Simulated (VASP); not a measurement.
# Density of states: which k mesh is enough?

VASP 6.6.1, density of states with PBE. Wanted: density of states by 0.5 eV bins within 20 %; centre of the states within 12 eV below the valence top within 0.1 eV; states at the Fermi level within 20 %.

How a row was found: one setting at a time is tightened, the rest of the input stays as it is, and the loosest value from which all tighter runs agree with the tightest within half of the tolerance is taken.

| Material | Density of states by 0.5 eV bins: mesh (spacing, 1/Å) | Centre of the states within 12 eV below the valence top: mesh (spacing, 1/Å) | States at the Fermi level: mesh (spacing, 1/Å) |
|---|---|---|---|
| Al (P6_3/mmc) | 18 × 18 × 9 (0.14) | 12 × 12 × 6 (0.22) | 15 × 15 × 8 (0.17) |
| FePt (P4/mmm) | 7 × 7 × 5 (0.34) | ≤ 6 × 6 × 4 (≥ 0.42) | 11 × 11 × 8 (0.21) |
| Ce (Fm-3m) | 12 × 12 × 12 (0.18) | ≤ 5 × 5 × 5 (≥ 0.42) | 12 × 12 × 12 (0.18) |
| Sc (Fm-3m) | 9 × 9 × 9 (0.27) | ≤ 6 × 6 × 6 (≥ 0.40) | ≤ 6 × 6 × 6 (≥ 0.40) |
| W (Fm-3m) | 13 × 13 × 13 (0.21) | 8 × 8 × 8 (0.34) | 15 × 15 × 15 (0.18) |
| Pd (Im-3m) | 11 × 11 × 11 (0.26) | ≤ 7 × 7 × 7 (≥ 0.40) | 11 × 11 × 11 (0.26) |
| Ir (Fm-3m) | 16 × 16 × 16 (0.18) | ≤ 7 × 7 × 7 (≥ 0.41) | 13 × 13 × 13 (0.22) |

A ≤ means that even the loosest run tried was enough; a > means that the value before the tightest run was still off, so the need isn't settled.

The spacing is the largest over the three reciprocal axes, with the factor 2π.

In 7 of the 7 materials the density of states by 0.5 eV bins asks for a tighter value than the centre of the states within 12 eV below the valence top.

Run times: 7 timed runs behind this (PBE relaxation) took 4 to 61 min of wall time each (median 6.5 min), on 1 to 4 MPI ranks of various AMD EPYC and Intel Xeon processors. Launch command of the longest: `mpirun -np 1 vasp_std > vasp.out`. The hosts were shared, so the times are rough.
